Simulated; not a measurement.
YbAs:

```
Yb As
1.0
     0.00000    2.84900    2.84900
     2.84900    0.00000    2.84900
     2.84900    2.84900    0.00000
Yb As
1 1
Direct
  0.00000 0.00000 0.00000
  0.50000 0.50000 0.50000
```

Base run:

```yaml
Program: an electronic-structure code
Functional: PBEsol
Potentials_or_basis: all-electron LAPW, relativistic spinors
Cutoff: 269 eV (chosen from the basis error)
Basis_error_allowed: 0.001 eV/atom
k_mesh: 6 × 6 × 6
Occupations: fermi-dirac, width 0.05 eV
Spin: non-collinear spin, ferromagnetic start, spin-orbit coupling
Starting_moments: "[[0.577, 0.577, 0.577], [0.0, 0.0, 0.0]] μB"
```

Its results: pressure -0.5 GPa; net moment 0.00 μB per cell.

Q: The run is repeated on the same cell with these changes: functional from PBEsol to PBE. What comes out?

A: Pressure 3.2 GPa; net moment 0.00 μB per cell.

PBE binds less tightly than PBEsol, so the same cell stands under more pressure.

Caveats: the k mesh is thin for a metal, which can move the energy by tens of meV per atom; the magnetic state may not be the lowest; an open f shell can end in a state above the lowest; the starting moments weren't kept.

Wall-clock times with 2 atoms in the input: PBE band structure with spin-orbit coupling, 4.7 min on 2 threads of Intel Xeon Platinum 8375C (Ice Lake); PBEsol band structure with spin-orbit coupling, 4.9 min on 2 threads of Arm Neoverse V1. The times give a sense of scale, and aren't a controlled comparison. The hosts were shared, and the program was a development build.
